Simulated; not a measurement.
**Al2O3 (P-3m1), symmetry broken, then relaxed**

Method: DFT r2SCAN, scalar-relativistic, plane waves, PAW. Settings: plane waves to 500 eV, k-mesh 12×12×4 (Γ-centred), Gaussian smearing 0.05 eV. No spin polarisation. Energies are free energies at this smearing, counted from the undisturbed cell; pressure is positive in compression.

The starting cell (relaxed at this level; this form isn't the usual structure):

```
CELL_PARAMETERS angstrom
2.98587 0.00000 0.00000
-1.49293 2.58584 0.00000
0.00000 0.00000 7.60020
ATOMIC_POSITIONS crystal
Al 0.00000 0.00000 0.28091
Al 0.00000 0.00000 0.71909
O 0.33333 0.66667 0.20452
O 0.66667 0.33333 0.79548
O 0.00000 0.00000 0.50000
```

The cell holds layers and no dispersion correction was added, so their binding is poorly described.

The atoms are displaced (Å, in the unstrained cell):

```csv
atom,ux,uy,uz
Al1,0.009,-0.010,-0.011
Al2,0.005,-0.007,0.016
O3,-0.013,0.008,-0.008
O4,-0.002,0.007,-0.009
O5,0.000,0.001,0.013
```

The cell is strained by (0.0789, -0.0018, -0.0770, -0.0181, -0.1456, -0.0171) (xx, yy, zz, yz, xz, xy; engineering shear). Cell and atoms are then relaxed.

**Question.** Does the relaxation return to the undisturbed structure?

**Answer.** No. It ends 13.4 meV/atom below it. The disturbance itself cost 222.1 meV/atom. The final space group reads R-3m (tolerance 0.05 Å) and the volume changes by -7.57 %.

Final structure:

```
CELL_PARAMETERS angstrom
2.98491 0.00242 -0.32438
-1.47717 2.59314 0.32378
-0.73591 0.42491 7.11091
ATOMIC_POSITIONS crystal
Al 0.92021 0.08011 0.26035
Al 0.07981 0.91969 0.73965
O 0.22654 0.77369 0.17935
O 0.77348 0.22614 0.82065
O 0.99996 0.00038 0.50000
```

The relaxation, step by step (energy from the first step; small jumps at an unchanged geometry come where the plane waves are selected anew for the new cell):

```
step  ΔE (meV/atom) largest force component (eV/Å) pressure (GPa)
   1            0.0                           5.317            7.87
   2         -165.7                           2.681            2.87
   3         -218.8                           0.214            1.60
   4         -223.6                           0.085            0.07
   5         -227.5                           0.163           -0.64
   6         -229.8                           0.275           -0.38
   7         -235.5                           0.012           -0.23
   8         -235.4                           0.160            0.82
   9         -235.9                           0.007           -0.06
  10         -236.0                           0.002            0.00
  11         -235.5                           0.002            0.04
```

Frames along the relaxation (Å, eV/Å):

```xyz
5
Lattice="3.221 -0.026 -0.217 -1.633 2.594 0.085 -0.553 -0.069 7.015" Properties=species:S:1:pos:R:3:forces:R:3 pbc="T T T" step=1
Al   -0.145   -0.029    1.960    0.727    0.053   -4.467
Al   -0.393   -0.057    5.059   -0.963    0.260    5.317
O    -0.141    1.715    1.412   -0.888   -0.002   -0.283
O     1.162    0.800    5.455    1.123   -0.367    0.653
O    -0.277   -0.033    3.519    0.001    0.056   -1.220
5
Lattice="3.085 0.018 -0.169 -1.529 2.570 0.061 -0.413 -0.073 7.205" Properties=species:S:1:pos:R:3:forces:R:3 pbc="T T T" step=2
Al   -0.134   -0.022    1.996    0.466   -0.137   -2.349
Al   -0.267   -0.065    5.210   -0.659    0.427    2.681
O    -0.112    1.696    1.396   -0.564    0.164    0.286
O     1.244    0.831    5.692    0.770   -0.481   -0.085
O    -0.208   -0.034    3.609   -0.014    0.027   -0.533
5
Lattice="2.950 0.030 -0.138 -1.450 2.575 0.066 -0.300 -0.016 7.511" Properties=species:S:1:pos:R:3:forces:R:3 pbc="T T T" step=3
Al   -0.177    0.041    2.094    0.028   -0.084   -0.067
Al   -0.117   -0.065    5.416   -0.138    0.214    0.156
O    -0.174    1.755    1.505   -0.039    0.065    0.035
O     1.372    0.836    5.933    0.152   -0.197   -0.019
O    -0.155   -0.002    3.757   -0.003    0.003   -0.105
5
Lattice="2.982 0.011 -0.184 -1.477 2.580 0.144 -0.400 0.134 7.572" Properties=species:S:1:pos:R:3:forces:R:3 pbc="T T T" step=4
Al   -0.253    0.127    2.122   -0.015   -0.023    0.062
Al   -0.142    0.002    5.449   -0.034    0.077   -0.038
O    -0.276    1.860    1.582   -0.030    0.034   -0.047
O     1.382    0.863    5.950    0.076   -0.085    0.046
O    -0.206    0.074    3.787    0.002   -0.003   -0.023
5
Lattice="2.998 -0.005 -0.260 -1.492 2.584 0.260 -0.567 0.347 7.579" Properties=species:S:1:pos:R:3:forces:R:3 pbc="T T T" step=5
Al   -0.399    0.259    2.132   -0.124    0.072   -0.048
Al   -0.166    0.085    5.447    0.163   -0.111   -0.001
O    -0.454    2.017    1.652    0.058   -0.044   -0.083
O     1.397    0.903    5.927   -0.108    0.094    0.081
O    -0.290    0.181    3.790    0.011   -0.010    0.051
5
Lattice="3.000 -0.012 -0.341 -1.494 2.584 0.365 -0.752 0.518 7.441" Properties=species:S:1:pos:R:3:forces:R:3 pbc="T T T" step=6
Al   -0.560    0.367    2.076   -0.177    0.116   -0.275
Al   -0.192    0.150    5.366    0.267   -0.207    0.203
O    -0.636    2.142    1.644    0.153   -0.107   -0.063
O     1.396    0.941    5.820   -0.258    0.212    0.071
O    -0.382    0.267    3.721    0.016   -0.014    0.064
5
Lattice="2.982 0.002 -0.324 -1.476 2.589 0.322 -0.726 0.421 7.225" Properties=species:S:1:pos:R:3:forces:R:3 pbc="T T T" step=7
Al   -0.544    0.318    1.960   -0.002    0.001   -0.012
Al   -0.180    0.101    5.265   -0.002    0.005    0.012
O    -0.596    2.081    1.502    0.002   -0.003    0.004
O     1.377    0.930    5.721   -0.003    0.001   -0.003
O    -0.367    0.215    3.613    0.004   -0.004   -0.001
5
Lattice="2.979 0.004 -0.336 -1.473 2.590 0.333 -0.764 0.434 7.053" Properties=species:S:1:pos:R:3:forces:R:3 pbc="T T T" step=8
Al   -0.572    0.328    1.879    0.030   -0.016   -0.156
Al   -0.190    0.104    5.174   -0.045    0.035    0.160
O    -0.621    2.090    1.427   -0.002    0.006    0.089
O     1.364    0.937    5.624    0.016   -0.022   -0.092
O    -0.384    0.220    3.527    0.002   -0.003   -0.002
5
Lattice="2.984 0.002 -0.324 -1.477 2.592 0.323 -0.733 0.423 7.134" Properties=species:S:1:pos:R:3:forces:R:3 pbc="T T T" step=9
Al   -0.547    0.318    1.915    0.000    0.001    0.007
Al   -0.185    0.104    5.219   -0.003    0.003   -0.007
O    -0.597    2.082    1.462   -0.001    0.000   -0.007
O     1.372    0.934    5.670    0.001    0.000    0.007
O    -0.369    0.215    3.568    0.003   -0.003    0.000
5
Lattice="2.985 0.002 -0.324 -1.477 2.593 0.324 -0.736 0.425 7.111" Properties=species:S:1:pos:R:3:forces:R:3 pbc="T T T" step=10
Al   -0.548    0.318    1.903    0.000    0.001   -0.001
Al   -0.187    0.106    5.208    0.000    0.000    0.002
O    -0.599    2.083    1.452    0.000    0.000   -0.002
O     1.371    0.937    5.658    0.000    0.000    0.002
O    -0.369    0.213    3.556    0.001   -0.001    0.000
5
Lattice="2.985 0.002 -0.324 -1.477 2.593 0.324 -0.736 0.425 7.111" Properties=species:S:1:pos:R:3:forces:R:3 pbc="T T T" step=11
Al   -0.548    0.318    1.903    0.000    0.000   -0.001
Al   -0.187    0.106    5.208   -0.001    0.001    0.002
O    -0.599    2.083    1.452   -0.001    0.000   -0.002
O     1.371    0.937    5.658    0.001    0.000    0.002
O    -0.369    0.213    3.556    0.001   -0.001    0.000
```

Wall-clock times with 5 atoms in the input, where recorded: r2SCAN single point (2 runs), 7.4 to 25 s each on 1 to 2 threads; r2SCAN cell relaxation, 5.7 min on 2 threads. They ran on Arm Neoverse V2. Launch command of the longest: `dft run input.yaml --threads 2 --pin off --max-ram 5120MiB --backend cpu --events-out ev --progress --plain --runs-dir out`. The times give a sense of scale, and aren't a controlled comparison. The hosts were shared with other jobs. The program was a development build.
